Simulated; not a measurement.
# Self-consistent states of MnSe (Fm-3m)

Computed with an electronic-structure code (plane waves, PAW): PBE+U, U = 5.0 eV, J = 0.7 eV (Liechtenstein form) on Mn d, fully localised double counting, scalar-relativistic datasets, 420 eV, PAW set soft_2, 6×6×6 mesh, Gaussian smearing of 0.05 eV.

```
CELL_PARAMETERS angstrom
0.00000 2.72400 2.72400
2.72400 0.00000 2.72400
5.44800 5.44800 0.00000
ATOMIC_POSITIONS crystal
Mn 0.00000 0.00000 0.00000
Se 0.50000 0.50000 0.25000
Mn 0.00000 0.00000 0.50000
Se 0.50000 0.50000 0.75000
```

The structure is that of a cell as deposited in COD, unrelaxed. The cell shown is twice the primitive one, so that more magnetic patterns fit.

Cell and atoms stay fixed, and the cell was started in 6 ways, without spin–orbit coupling. The starts were built for 5 d electrons on Mn, a formal count that the converged states needn't keep. Starting moments of the plain starts: Mn1 5.00; Mn3 -5.00 μB (atoms counted from 1).

Energies count from the lowest free state found; constrained states (a lock kept on the moments, or spin off) can lie above or below free ones. A natural orbital (eigenvector of a shell's occupation matrix) is counted as filled above 0.75 (0.9 in a metal) and as partly filled from 0.35 up to that; ↑ and ↓ are the spin channels.

| state | reached from | ΔE (meV/atom) | gap (eV) | P (GPa) | cell spin moment (μB) | site spin moments (μB) | shell filling | Hubbard energy (eV/cell) | flags |
| --- | --- | --- | --- | --- | --- | --- | --- | --- | --- |
| 1 | from atoms, symmetry kept, no search; random orbitals: random mixtures, one electron more (draw 7); random orbitals: single harmonics, lower spin (4+1, 3+2 electrons) (draw 4); 3 more | 0.0 | 1.46 | 3.7 | 0.00 | Mn 4.48, -4.48 | Mn 5↑ 0↓, 5.28 e; Mn 0↑ 5↓, 5.28 e | 1.27 | – |

The lowest free state (state 1) has 5 d electrons in filled orbitals, 5 of them unpaired, the high-spin filling, a gap of 1.46 eV. Its natural occupations are Mn1 spin up: 0.99 0.99 1.00 1.00 1.00; Mn1 spin down: 0.02 0.02 0.02 0.12 0.12; Mn3 spin up: 0.02 0.02 0.02 0.12 0.12; Mn3 spin down: 0.99 0.99 1.00 1.00 1.00. Since all bands are wholly filled or empty, the fractional occupations (0.12) come from mixing of the shell with the neighbours' orbitals (covalency), not from partly filled bands.

All 6 free starts end within 3 meV/atom of the lowest, so here the result hardly hangs on the start.

Every start opposed the Mn moments, so their parallel order wasn't tried.

Opposed moments on the two ions of this cell turn 6 of the 12 nearest magnetic neighbours at 3.85 Å against each other; some of these neighbours are also nearest neighbours of each other, so no collinear order can turn them all.

In the lowest free state the fixed cell carries a pressure of 3.7 GPa (the cell is smaller than this level of theory would relax to); relaxing would change energies and could change the order of close states.

The lowest state found needn't be the ground state of this level of theory. U is one value of a scan, not fitted to this compound, so the states needn't resemble the real material's. Gaps are Kohn–Sham gaps over the k-mesh alone and may be smaller between its points. Site moments are integrated in small spheres and here fall short of the shell's N↑ − N↓.

Cost: 11 timed runs behind this (inputs of 4 atoms) needed 12 s to 2.5 min of wall time each (median 23 s), on 2 threads of Arm Neoverse N1. Launch command: `dft run input.yaml --threads 2 --pin off --max-ram 3072MiB --backend cpu --events-out ev --progress --plain --runs-dir out`. The hosts were shared, and the program was a development build.
